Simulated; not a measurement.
Level of theory: DFT PBE, scalar-relativistic, plane waves, PAW. All cells share a 420 eV cutoff and Γ-centred k meshes spaced about 0.3 Å⁻¹ or finer (0.25 for metals, 2π included). Collinear spin where magnetic atoms keep a moment. Cell and atoms relax within the symmetry of the start, first on a coarse mesh.

One candidate of a structure search for IrO2 was built on the sites of a database cell of PtO2 (P6_3mc), with a guessed size and parallel starting moments:

Space group P6_3mc (No. 186). a = 3.073 Å, b = 3.073 Å, c = 8.423 Å, α = 90.00°, β = 90.00°, γ = 120.00°
| atom | site | symmetry | x | y | z |
| --- | --- | --- | --- | --- | --- |
| Ir | 2b | 3m. | 0.6667 | 0.3333 | 0.5000 |
| O | 2a | 3m. | 0.0000 | 0.0000 | 0.1092 |
| O | 2b | 3m. | 0.3333 | 0.6667 | 0.3908 |

Question: Where does the relaxation end?

Answer: It goes from P6_3mc at 11.5 Å³/atom to P6_3mc at 14.6 Å³/atom, with no moments. Conventional cell: a = 3.148 Å, c = 10.182 Å. Ir is surrounded by 6 O at 2.02 Å; O on its first site is surrounded by 3 Ir at 2.02 Å; O on its second site has 3 Ir at 2.02 Å.

Space group P6_3mc (No. 186). a = 3.148 Å, b = 3.148 Å, c = 10.182 Å, α = 90.00°, β = 90.00°, γ = 120.00°
| atom | site | symmetry | x | y | z |
| --- | --- | --- | --- | --- | --- |
| Ir | 2b | 3m. | 0.6667 | 0.3333 | 0.5000 |
| O | 2a | 3m. | 0.0000 | 0.0000 | 0.0876 |
| O | 2b | 3m. | 0.3333 | 0.6667 | 0.4124 |

Question: Compare it with the best structure found for IrO2 at this level.

Answer: It lies 241 meV/atom above the lowest cell, into which a cell as deposited in COD also relaxes. That cell is of the rutile type. Space group P4_2/mnm (No. 136), tetragonal, a = 4.529 Å, c = 3.180 Å. Ir has 6 O at 1.98–2.01 Å; O is surrounded by 3 Ir at 1.98–2.01 Å. Counting O atoms around Ir (those within 1.25 times the shortest such distance or 1.15 times the sum of covalent radii), the guess's end and the lowest cell both have Ir 6. The lowest cell has 10.9 Å³/atom and no gap on its mesh; the guess's end has none either.

No dispersion correction is applied, so the spacing and binding between layers, chains or molecules are poorly described (P6_3mc), and this can change margins and order among such cells. These runs have no spin–orbit coupling, which can matter for Ir. Trial moments fell under 0.15 μB along the way in P6_3mc; another start might hold them. The guess's end is held by its symmetry and can be a saddle point. Forms with larger cells weren't tried and may lie lower. Some candidate types were left out of the draw beforehand, so a known form may be missing.

Cost: 4 of the runs behind this (PBE cell relaxation; inputs of 6 atoms) took 19 to 58 s of wall time each, on one thread of Intel Xeon 6975P-C (Granite Rapids). Launch command: `dft run input.yaml --threads 1 --pin off --max-ram 2560MiB --backend cpu --events-out ev --progress --plain --runs-dir out`. The hosts were shared, and the program was a development build.
